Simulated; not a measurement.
KMgH3 (started from an entry of an open crystallographic database) with hydrogen sites as listed, relaxed with r2SCAN: 3 runs in a plane-wave code, each a construction of maximally localised Wannier functions. The symmetry is Pm-3m (No. 221, cubic); conventional cell a = 3.992 Å, 12.72 Å³ an atom. K is surrounded by 12 H at 2.82 Å; Mg is surrounded by 6 H at 2.00 Å; H is surrounded by 2 Mg at 2.00 Å and 4 K at 2.82 Å. No spin polarisation and no zero-point or thermal motion.

```
K Mg H
1.0
     3.99199    0.00000    0.00000
     0.00000    3.99199    0.00000
     0.00000    0.00000    3.99199
K Mg H
1 1 3
Cartesian
  0.0000 0.0000 0.0000
  1.9960 1.9960 1.9960
  0.0000 1.9960 1.9960
  1.9960 0.0000 1.9960
  1.9960 1.9960 0.0000
```

Windows count from the top of the filled bands; a dash means that no such window was set (without an outer window there is no disentanglement).

```json
{"functional": "PBE", "SCF mesh": "6×6×6", "trial orbitals": "H s", "functions": "3", "mesh": "4×4×4", "window (eV)": "–", "frozen (eV)": "–", "Ω total (Å²)": "4.43", "Ω invariant (Å²)": "4.38", "largest spread (Å²)": "1.48", "least projectability": "0.93", "interpolation miss of the model's filled bands (eV, to the nearest computed level)": "0.009"}
{"functional": "PBE", "SCF mesh": "6×6×6", "trial orbitals": "H s", "functions": "3", "mesh": "6×6×6", "window (eV)": "–", "frozen (eV)": "–", "Ω total (Å²)": "4.60", "Ω invariant (Å²)": "4.57", "largest spread (Å²)": "1.53", "least projectability": "0.93", "interpolation miss of the model's filled bands (eV, to the nearest computed level)": "0.001"}
{"functional": "r2SCAN", "SCF mesh": "6×6×6", "trial orbitals": "H s", "functions": "3", "mesh": "4×4×4", "window (eV)": "–", "frozen (eV)": "–", "Ω total (Å²)": "4.22", "Ω invariant (Å²)": "4.18", "largest spread (Å²)": "1.41", "least projectability": "0.94", "interpolation miss of the model's filled bands (eV, to the nearest computed level)": "0.007"}
```

For H s with PBE the spread goes 4.43 Å² (4×4×4), 4.60 Å² (6×6×6): finite differences on a coarse mesh understate it.

Timing: 3 timed runs behind this (inputs of 5 atoms) took 2.2 to 3.9 s of wall time each, on 4 threads of Arm Neoverse N1. Launch command: `dft run input.yaml --threads 4 --pin off --max-ram 5529MiB --backend cpu --events-out ev --progress --plain --runs-dir out`. The hosts were shared with other jobs. The program was a development build.
